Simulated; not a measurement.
**ScCuS2 (P3m1)**

The calculation used DFT PBE, scalar-relativistic, plane waves, PAW.

Settings: cutoff 420 eV, Γ-centred mesh 9×9×6 on the computed 4-atom cell, Gaussian smearing of 0.02 eV; no spin polarisation.

The structure is relaxed at this level of theory with its symmetry kept. Whether it is the stable form of this composition wasn't checked.

Symmetry: P3m1, No. 156, trigonal system. Conventional cell: a = 3.754 Å, b = 3.754 Å, c = 6.017 Å, α = 90.00°, β = 90.00°, γ = 120.00°. Sc (site symmetry 3m) is surrounded by 6 S at 2.55 to 2.67 Å. Cu (site symmetry 3m) is surrounded by 4 S at 2.28 to 2.32 Å. Around S (site symmetry 3m) lie 1 Cu at 2.28 Å and 3 Sc at 2.55 Å. S (site symmetry 3m) has 3 Cu at 2.32 Å and 3 Sc at 2.67 Å as nearest neighbours.

```json
{
  "Volume per atom": "18.36 Å³",
  "Formation energy from the elements' standard states (uncorrected)": "-1.297 eV/atom",
  "Kohn–Sham band gap": "0.88 eV",
  "Löwdin character of the top 1 eV of the valence band": "Cu 3d 49 %, S 3p 41 %",
  "Löwdin character of the lowest 1 eV of the conduction band": "Sc 3d 80 %, S 3p 8 %, unprojected 4 %",
  "Bader charges (e)": "Sc (1 in the cell) 1.76, Cu (1 in the cell) 0.49, S (1 in the cell) -1.13, S (1 in the cell) -1.12"
}
```

A ferromagnetic start lost its moments in a first run, so spin was left out; other magnetic orders weren't tried.

Cost: 1 run of about 1.8 core-minutes, on Arm Neoverse V1 (shared hosts).